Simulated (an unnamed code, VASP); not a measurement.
**MnSi: VASP beside the unnamed code**

File INCAR:

```
SYSTEM = MnSi
ALGO = Normal
EDIFF = 1E-7
ENCUT = 520
GGA = PS
ISIF = 2
ISMEAR = 0
ISPIN = 2
LASPH = .TRUE.
LCHARG = .FALSE.
LMAXMIX = 4
LORBIT = 11
LREAL = .FALSE.
LWAVE = .FALSE.
MAGMOM = 4 0
NBANDS = 20
NELM = 150
PREC = Accurate
SIGMA = 0.1
```

Contents of KPOINTS:

```
k-points
0
G
  6 6 6
  0 0 0
```

Contents of POSCAR:

```
MnSi
1.0
    2.8387788921      0.0000000000      0.0000000000
    0.0000000000      2.8387788921      0.0000000000
    0.0000000000      0.0000000000      2.8387788921
Mn Si
1 1
Direct
    0.5000000000      0.5000000000      0.5000000000
    0.0000000000      0.0000000000      0.0000000000
```

Input for the unnamed code:

```yaml
crystal:
  lattice:
    - [2.8387788921, 0.0, 0.0]
    - [0.0, 2.8387788921, 0.0]
    - [0.0, 0.0, 2.8387788921]
  atoms:
    - { symbol: Mn, position: [0.5, 0.5, 0.5], spin: 4.0 }
    - { symbol: Si, position: [0.0, 0.0, 0.0] }
basis:
  ecutwfc: 420
kpoints:
  mp_grid: { grid: [6, 6, 6] }
hamiltonian:
  xc: pbesol
scf:
  occupations: { method: gaussian, width: 0.1 }
  lower_state_search: "off"
output:
  forces: true
  stress: true
  eigenvalues: true
  populations: true
magnetization:
  spin_polarized: true
```

Alike in both runs: task single point; functional PBEsol; k mesh 6 × 6 × 6; occupations gaussian, width 0.1 eV; collinear spin.

|  | VASP | unnamed code |
| --- | --- | --- |
| version | VASP 6.6.1 | unnamed code |
| potentials or method | VASP PAW PBE potentials, release 64 (Mn_pv, Si) | scalar-relativistic, plane waves, PAW |
| plane-wave cutoff (eV) | 520 | 420 |
| valence electrons in the cell | 17 | 19 |

VASP gave:

* gap on the k mesh at the Fermi level (eV): none
* pressure (GPa): -15.6
* net moment per atom (μB): 0.28
* size of the moment on the site where the two differ most (μB): 0.58

Task: Estimate the unnamed code's values.

Result: gap on the k mesh at the Fermi level (eV): none; pressure (GPa): -15.8; net moment per atom (μB): 0.27; size of the moment on the site where the two differ most (μB): 0.54.

Site moments also hang on the region over which each program counts them. A gap of «none» marks a metal or a gap that the smearing closes. The two sets of potentials don't hold the same shells in valence. The unnamed code warned: «magnetization_residual_over_threshold».

Caveats: the k mesh is coarse (spacing up to 0.37 Å⁻¹), so the values aren't converged; so large a pressure means that the cell lies far from this level's equilibrium, or that cutoff or potentials fall short (VASP); the potentials were made for another functional, which shifts forces and pressure (VASP); the moment fell far below its start of 4 μB, so a state of higher moment may lie lower in energy (VASP).
